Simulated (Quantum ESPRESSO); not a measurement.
# VS2 (P-3m1) in Quantum ESPRESSO: reference runs

Aim: a first look at VS2 with PBE, on the cell as given and on a disturbed one.

All numbers are computed with Quantum ESPRESSO 7.5; they aren't measurements. Logs are shortened: lines on timing, memory, paths and dates and some standing lists are left out, and cuts for length are marked.

**1. The structure**

The structure is trigonal, space group P-3m1 (No. 164). The conventional cell has a = 3.270 Å, b = 3.270 Å, c = 5.933 Å, α = 90.00°, β = 90.00°, γ = 120.00°. V (site symmetry -3m) has 6 S at 2.36 Å as nearest neighbours. S (site symmetry 3m) has 3 V at 2.36 Å as nearest neighbours.

The cell is a database's computed one.

**2. Single point, PBE, collinear spin, ferromagnetic start**

pw.in reads:

```
&CONTROL
  calculation = 'scf'
  prefix = 'pwscf'
  outdir = './tmp'
  pseudo_dir = './pseudo'
  tprnfor = .true.
  tstress = .true.
  disk_io = 'low'
/
&SYSTEM
  ibrav = 0
  nat = 3
  ntyp = 2
  ecutwfc = 55
  ecutrho = 440
  nbnd = 22
  occupations = 'smearing'
  smearing = 'fd'
  degauss = 0.00367493
  nspin = 2
  starting_magnetization(1) = 0.1538
  starting_magnetization(2) = 0
/
&ELECTRONS
  conv_thr = 6d-10
  electron_maxstep = 120
  mixing_beta = 0.3
/
ATOMIC_SPECIES
V     50.9415 v_pbe_v1.4.uspp.F.UPF
S     32.0600 s_pbe_v1.4.uspp.F.UPF
CELL_PARAMETERS angstrom
   3.2696652275    0.0000000000    0.0000000000
  -1.6348326138    2.8316131489    0.0000000000
   0.0000000000    0.0000000000    5.9330717700
ATOMIC_POSITIONS crystal
V      0.0000000000    0.0000000000    0.0000000000
S      0.3333333333    0.6666666667    0.2393766700
S      0.6666666667    0.3333333333    0.7606233300
K_POINTS automatic
9 9 5 0 0 0
```

pp_density.in reads:

```
&INPUTPP
  prefix = 'pwscf'
  outdir = './tmp'
  filplot = 'density.dat'
  plot_num = 0
/
&PLOT
  nfile = 1
  filepp(1) = 'density.dat'
  iflag = 3
  output_format = 6
  fileout = 'density.cube'
/
```

pp_potential.in reads:

```
&INPUTPP
  prefix = 'pwscf'
  outdir = './tmp'
  filplot = 'potential.dat'
  plot_num = 11
/
&PLOT
  nfile = 1
  filepp(1) = 'potential.dat'
  iflag = 3
  output_format = 6
  fileout = 'potential.cube'
/
```

pp_spin.in reads:

```
&INPUTPP
  prefix = 'pwscf'
  outdir = './tmp'
  filplot = 'spin.dat'
  plot_num = 6
/
&PLOT
  nfile = 1
  filepp(1) = 'spin.dat'
  iflag = 3
  output_format = 6
  fileout = 'spin.cube'
/
```

Potentials or basis: SSSP 1.3 efficiency PBE.

Started as:

```
$ OMP_NUM_THREADS=2 pw.x -in pw.in > pw.out
$ OMP_NUM_THREADS=2 pp.x -in pp_density.in > pp_density.out
$ OMP_NUM_THREADS=2 pp.x -in pp_potential.in > pp_potential.out
$ OMP_NUM_THREADS=2 pp.x -in pp_spin.in > pp_spin.out
```

pw.out:

```text
This program is part of the open-source Quantum ESPRESSO suite
     for quantum simulation of materials; please cite
[... 9 lines left out ...]
     --------------------
     sticks:   dense  smooth     PW     G-vecs:    dense   smooth      PW
     Sum        1159     583    163                57873    20531    3323

     Using Slab Decomposition

     bravais-lattice index     =            0
     lattice parameter (alat)  =       6.1788  a.u.
     unit-cell volume          =     370.6922 (a.u.)^3
     number of atoms/cell      =            3
     number of atomic types    =            2
     number of electrons       =        25.00
     number of Kohn-Sham states=           22
     kinetic-energy cutoff     =      55.0000  Ry
     charge density cutoff     =     440.0000  Ry
     scf convergence threshold =      6.0E-10
     mixing beta               =       0.3000
     number of iterations used =            8  plain     mixing
     Exchange-correlation=  SLA  PW   PBX  PBC
                           (   1   4   3   4   0   0   0)

     celldm(1)=   6.178772  celldm(2)=   0.000000  celldm(3)=   0.000000
     celldm(4)=   0.000000  celldm(5)=   0.000000  celldm(6)=   0.000000

     crystal axes: (cart. coord. in units of alat)
               a(1) = (   1.000000   0.000000   0.000000 )
               a(2) = (  -0.500000   0.866025   0.000000 )
               a(3) = (   0.000000   0.000000   1.814581 )

     reciprocal axes: (cart. coord. in units 2 pi/alat)
               b(1) = (  1.000000  0.577350 -0.000000 )
               b(2) = (  0.000000  1.154701  0.000000 )
               b(3) = (  0.000000 -0.000000  0.551091 )

     PseudoPot. # 1 for V  read from file:
     v_pbe_v1.4.uspp.F.UPF
     Pseudo is Ultrasoft + core correction, Zval = 13.0
     Generated by new atomic code, or converted to UPF format
     Using radial grid of  853 points,  6 beta functions with:
                l(1) =   0
                l(2) =   0
                l(3) =   1
                l(4) =   1
                l(5) =   2
                l(6) =   2
     Q(r) pseudized with  8 coefficients,  rinner =    1.100   1.100   1.100
                                                       1.100   1.100

     PseudoPot. # 2 for S  read from file:
     s_pbe_v1.4.uspp.F.UPF
     Pseudo is Ultrasoft + core correction, Zval =  6.0
     Generated by new atomic code, or converted to UPF format
     Using radial grid of  907 points,  6 beta functions with:
                l(1) =   0
                l(2) =   0
                l(3) =   1
                l(4) =   1
                l(5) =   2
                l(6) =   2
     Q(r) pseudized with  8 coefficients,  rinner =    1.300   1.300   1.300
                                                       1.300   1.300

     atomic species   valence    mass     pseudopotential
     V                13.00    50.94150     V ( 1.00)
     S                 6.00    32.06000     S ( 1.00)

     Starting magnetic structure
     atomic species   magnetization
     V               0.154
     S               0.000

     12 Sym. Ops., with inversion, found

   Cartesian axes

     site n.     atom                  positions (alat units)
         1        V      tau(   1) = (   0.0000000   0.0000000   0.0000000  )
         2        S      tau(   2) = (  -0.0000000   0.5773503   0.4343683  )
         3        S      tau(   3) = (   0.5000000   0.2886751   1.3802125  )

     number of k points=    50  Fermi-Dirac smearing, width (Ry)=  0.0037
                       cart. coord. in units 2pi/alat
        k(    1) = (   0.0000000   0.0000000   0.0000000), wk =   0.0024691
        k(    2) = (   0.0000000   0.0000000   0.1102183), wk =   0.0049383
        k(    3) = (   0.0000000   0.0000000   0.2204366), wk =   0.0049383
        k(    4) = (   0.0000000   0.1283001   0.0000000), wk =   0.0148148
        k(    5) = (   0.0000000   0.1283001   0.1102183), wk =   0.0148148
        k(    6) = (   0.0000000   0.1283001   0.2204366), wk =   0.0148148
[... 42 lines left out ...]
        k(   49) = (  -0.2222222   0.5132002  -0.1102183), wk =   0.0296296
        k(   50) = (  -0.2222222   0.5132002  -0.2204366), wk =   0.0296296

     Dense  grid:    57873 G-vectors     FFT dimensions: (  45,  45,  75)

     Smooth grid:    20531 G-vectors     FFT dimensions: (  30,  30,  54)

     Check: negative core charge=   -0.000003
     Generating pointlists ...
     new r_m :   0.2980 (alat units)  1.8415 (a.u.) for type    1
     new r_m :   0.2980 (alat units)  1.8415 (a.u.) for type    2

     Initial potential from superposition of free atoms

     starting charge      24.9987, renormalised to      25.0000

     negative rho (up, down):  3.125E-04 2.282E-04
     Starting wfcs are   18 randomized atomic wfcs +    4 random wfcs

     Self-consistent Calculation

     iteration #  1     ecut=    55.00 Ry     beta= 0.30
     Davidson diagonalization with overlap
     ethr =  1.00E-02,  avg # of iterations =  5.0

     Threshold (ethr) on eigenvalues was too large:
     Diagonalizing with lowered threshold

     Davidson diagonalization with overlap
     ethr =  6.58E-04,  avg # of iterations =  2.3

     negative rho (up, down):  2.922E-04 3.129E-04

     total energy              =    -193.42544018 Ry
     estimated scf accuracy    <       0.17272916 Ry

     total magnetization       =     0.97 Bohr mag/cell
     absolute magnetization    =     1.33 Bohr mag/cell

     iteration #  2     ecut=    55.00 Ry     beta= 0.30
     Davidson diagonalization with overlap
     ethr =  6.91E-04,  avg # of iterations =  1.7

     negative rho (up, down):  2.615E-04 4.005E-04

     total energy              =    -193.42479654 Ry
     estimated scf accuracy    <       0.17089035 Ry

     total magnetization       =     1.03 Bohr mag/cell
     absolute magnetization    =     1.54 Bohr mag/cell

     iteration #  3     ecut=    55.00 Ry     beta= 0.30
     Davidson diagonalization with overlap
     ethr =  6.84E-04,  avg # of iterations =  1.2

     negative rho (up, down):  2.303E-04 7.471E-04

     total energy              =    -193.45153777 Ry
     estimated scf accuracy    <       0.06066978 Ry

     total magnetization       =     0.91 Bohr mag/cell
     absolute magnetization    =     1.30 Bohr mag/cell

     iteration #  4     ecut=    55.00 Ry     beta= 0.30
     Davidson diagonalization with overlap
     ethr =  2.43E-04,  avg # of iterations =  1.6

     negative rho (up, down):  1.807E-04 1.262E-03

     total energy              =    -193.45847456 Ry
     estimated scf accuracy    <       0.00555201 Ry

     total magnetization       =     0.90 Bohr mag/cell
     absolute magnetization    =     1.32 Bohr mag/cell

     iteration #  5     ecut=    55.00 Ry     beta= 0.30
     Davidson diagonalization with overlap
     ethr =  2.22E-05,  avg # of iterations =  5.4

     negative rho (up, down):  1.864E-04 1.219E-03

     total energy              =    -193.45950840 Ry
     estimated scf accuracy    <       0.00048687 Ry

     total magnetization       =     0.82 Bohr mag/cell
     absolute magnetization    =     1.19 Bohr mag/cell

     iteration #  6     ecut=    55.00 Ry     beta= 0.30
     Davidson diagonalization with overlap
     ethr =  1.95E-06,  avg # of iterations =  4.3

     negative rho (up, down):  2.000E-04 1.116E-03

     total energy              =    -193.45969969 Ry
     estimated scf accuracy    <       0.00025595 Ry

     total magnetization       =     0.81 Bohr mag/cell
     absolute magnetization    =     1.16 Bohr mag/cell

     iteration #  7     ecut=    55.00 Ry     beta= 0.30
     Davidson diagonalization with overlap
     ethr =  1.02E-06,  avg # of iterations =  1.7

     negative rho (up, down):  2.105E-04 1.025E-03

     total energy              =    -193.45988834 Ry
     estimated scf accuracy    <       0.00004503 Ry

     total magnetization       =     0.77 Bohr mag/cell
     absolute magnetization    =     1.08 Bohr mag/cell

     iteration #  8     ecut=    55.00 Ry     beta= 0.30
     Davidson diagonalization with overlap
     ethr =  1.80E-07,  avg # of iterations =  2.1

     negative rho (up, down):  2.196E-04 9.408E-04

     total energy              =    -193.45996112 Ry
     estimated scf accuracy    <       0.00001614 Ry

     total magnetization       =     0.75 Bohr mag/cell
     absolute magnetization    =     1.02 Bohr mag/cell

     iteration #  9     ecut=    55.00 Ry     beta= 0.30
     Davidson diagonalization with overlap
     ethr =  6.46E-08,  avg # of iterations =  2.0

     negative rho (up, down):  2.250E-04 8.898E-04

     total energy              =    -193.45997580 Ry
     estimated scf accuracy    <       0.00000390 Ry

     total magnetization       =     0.73 Bohr mag/cell
     absolute magnetization    =     0.98 Bohr mag/cell

     iteration # 10     ecut=    55.00 Ry     beta= 0.30
     Davidson diagonalization with overlap
     ethr =  1.56E-08,  avg # of iterations =  3.1

     negative rho (up, down):  2.252E-04 8.881E-04

     total energy              =    -193.46001048 Ry
     estimated scf accuracy    <       0.00000120 Ry

     total magnetization       =     0.71 Bohr mag/cell
     absolute magnetization    =     0.93 Bohr mag/cell

     iteration # 11     ecut=    55.00 Ry     beta= 0.30
     Davidson diagonalization with overlap
     ethr =  4.78E-09,  avg # of iterations =  1.6

     negative rho (up, down):  2.251E-04 8.894E-04

     total energy              =    -193.46001081 Ry
     estimated scf accuracy    <       0.00000016 Ry

     total magnetization       =     0.71 Bohr mag/cell
     absolute magnetization    =     0.93 Bohr mag/cell

     iteration # 12     ecut=    55.00 Ry     beta= 0.30
     Davidson diagonalization with overlap
     ethr =  6.53E-10,  avg # of iterations =  3.1

     negative rho (up, down):  2.251E-04 8.895E-04

     total energy              =    -193.46001105 Ry
     estimated scf accuracy    <       0.00000002 Ry

     total magnetization       =     0.71 Bohr mag/cell
     absolute magnetization    =     0.93 Bohr mag/cell

     iteration # 13     ecut=    55.00 Ry     beta= 0.30
     Davidson diagonalization with overlap
     ethr =  7.60E-11,  avg # of iterations =  3.2

     negative rho (up, down):  2.251E-04 8.892E-04

     total energy              =    -193.46001106 Ry
     estimated scf accuracy    <          4.2E-09 Ry

     total magnetization       =     0.71 Bohr mag/cell
     absolute magnetization    =     0.93 Bohr mag/cell

     iteration # 14     ecut=    55.00 Ry     beta= 0.30
     Davidson diagonalization with overlap
     ethr =  1.68E-11,  avg # of iterations =  2.5

     negative rho (up, down):  2.251E-04 8.891E-04

     total energy              =    -193.46001107 Ry
     estimated scf accuracy    <          1.0E-09 Ry

     total magnetization       =     0.71 Bohr mag/cell
     absolute magnetization    =     0.93 Bohr mag/cell

     iteration # 15     ecut=    55.00 Ry     beta= 0.30
     Davidson diagonalization with overlap
     ethr =  3.99E-12,  avg # of iterations =  2.3

     negative rho (up, down):  2.251E-04 8.891E-04

     Magnetic moment per site  (integrated on atomic sphere of radius R)
     atom   1 (R=0.298)  charge= 10.6765  magn=  0.6577
     atom   2 (R=0.298)  charge=  3.9820  magn= -0.0368
     atom   3 (R=0.298)  charge=  3.9820  magn= -0.0368

     End of self-consistent calculation

     Number of k-points >= 100: set verbosity='high' to print the bands.

     the Fermi energy is     8.3217 ev

!    total energy              =    -193.46001107 Ry
     estimated scf accuracy    <          8.5E-11 Ry
     smearing contrib. (-TS)   =      -0.00088079 Ry
     internal energy E=F+TS    =    -193.45913028 Ry

     The total energy is F=E-TS. E is the sum of the following terms:
     one-electron contribution =    -115.66851021 Ry
     hartree contribution      =      66.40359482 Ry
     xc contribution           =     -36.47627664 Ry
     ewald contribution        =    -107.71793826 Ry

     total magnetization       =     0.71 Bohr mag/cell
     absolute magnetization    =     0.93 Bohr mag/cell

     convergence has been achieved in  15 iterations

     negative rho (up, down):  2.251E-04 8.891E-04

     Forces acting on atoms (cartesian axes, Ry/au):

     atom    1 type  1   force =    -0.00000000    0.00000000    0.00000000
     atom    2 type  2   force =     0.00000000    0.00000000    0.00593883
     atom    3 type  2   force =    -0.00000000   -0.00000000   -0.00593883

     Total force =     0.008399     Total SCF correction =     0.000008

     Computing stress (Cartesian axis) and pressure

     negative rho (up, down):  2.251E-04 8.891E-04
          total   stress  (Ry/bohr**3)                   (kbar)     P=       -7.96
  -0.00015605  -0.00000000   0.00000000          -22.96       -0.00        0.00
  -0.00000000  -0.00015605   0.00000000           -0.00      -22.96        0.00
   0.00000000   0.00000000   0.00014985            0.00        0.00       22.04

=------------------------------------------------------------------------------=
   JOB DONE.
=------------------------------------------------------------------------------=
```

It took 2.3 min on 2 threads of Intel Xeon 6975P-C (Granite Rapids), shared host; peak memory 0.31 GiB.

What came out:

* Free energy: -2632.1575 eV
* Pressure: -0.8 GPa
* Largest force: 0.153 eV/Å
* Band gap on the k mesh: none (metal or under the smearing width)
* Net moment: 0.71 μB per cell
* Absolute moment: 0.93 μB per cell
* Site moments: V +0.66; S -0.04 μB
* Valence electrons inside the program's atomic spheres: V 10.68; S 3.98

Forces on the atoms (eV/Å):
```
V    0.000  0.000  0.000
S    0.000  0.000  0.153
S    0.000  0.000 -0.153
```

Stress tensor (GPa, compression positive):
```
-2.30  0.00  0.00
 0.00 -2.30  0.00
 0.00  0.00  2.20
```

Levels at points of the mesh, in eV from the Fermi level:
Spin up:
```tsv
k point	band 9	band 10	band 11	band 12	band 13	band 14	band 15	band 16	band 17	band 18
(0.00, 0.00, 0.00)	-3.18	-0.68	-0.62	-0.62	-0.25	0.17	0.17	3.05	3.05	6.39
```
Spin down:
| k point | band 10 | band 11 | band 12 | band 13 | band 14 | band 15 |
| --- | --- | --- | --- | --- | --- | --- |
| (0.00, 0.00, 0.00) | -0.69 | 0.10 | 0.10 | 0.15 | 0.15 | 0.45 |

Caveat: this functional lacks dispersion, which binds the layers, so the pressure and a relaxed spacing across them are unreliable.

**3. Single point, PBE, collinear spin, ferromagnetic start (atoms moved at random, drawn with an rms of 0.05 Å)**

Changes to pw.in since step 2:

```diff
@@ -7,3 +7,3 @@
   tstress = .true.
-  disk_io = 'low'
+  disk_io = 'nowf'
 /
@@ -36,5 +36,5 @@
 ATOMIC_POSITIONS crystal
-V      0.0000000000    0.0000000000    0.0000000000
-S      0.3333333333    0.6666666667    0.2393766700
-S      0.6666666667    0.3333333333    0.7606233300
+V      0.0057850000    0.0057570000    0.0053130000
+S      0.3510120000    0.6746970000    0.2439730000
+S      0.6844940000    0.3463950000    0.7482650000
 K_POINTS automatic
```

Potentials or basis: SSSP 1.3 efficiency PBE.

Started as:

```
$ OMP_NUM_THREADS=2 pw.x -in pw.in > pw.out
```

Run time: 7.5 min. Hardware: 2 threads of Intel Xeon 6975P-C (Granite Rapids), shared host; peak memory 0.57 GiB.

The run converged. Its results:

| Item | Value |
| --- | --- |
| Free energy | -2632.1133 eV |
| Pressure | -4.0 GPa |
| Largest force | 0.939 eV/Å |
| Band gap on the k mesh | none (metal or under the smearing width) |
| Net moment | 0.70 μB per cell |
| Absolute moment | 0.96 μB per cell |
| Site moments | V +0.66; S -0.03, -0.05 μB |
| Valence electrons inside the program's atomic spheres | V 10.59; S 3.90, 3.85 |

Forces on the atoms (eV/Å):
```
V    0.079  0.022 -0.834
S   -0.089  0.018 -0.104
S    0.011 -0.040  0.938
```

Stress tensor (GPa, compression positive):
```
-4.31  0.19 -0.41
 0.19 -4.33  0.23
-0.41  0.23 -3.27
```

Levels at points of the mesh, in eV from the Fermi level:
Spin up:
| k point | band 11 | band 12 | band 13 | band 14 | band 15 | band 16 |
| --- | --- | --- | --- | --- | --- | --- |
| (0.00, 0.00, 0.00) | -0.58 | -0.57 | -0.26 | 0.28 | 0.30 | 2.85 |
Spin down:
```tsv
k point	band 9	band 10	band 11	band 12	band 13	band 14	band 15	band 16
(0.00, 0.00, 0.00)	-2.73	-0.72	0.06	0.09	0.29	0.35	0.42	3.03
```
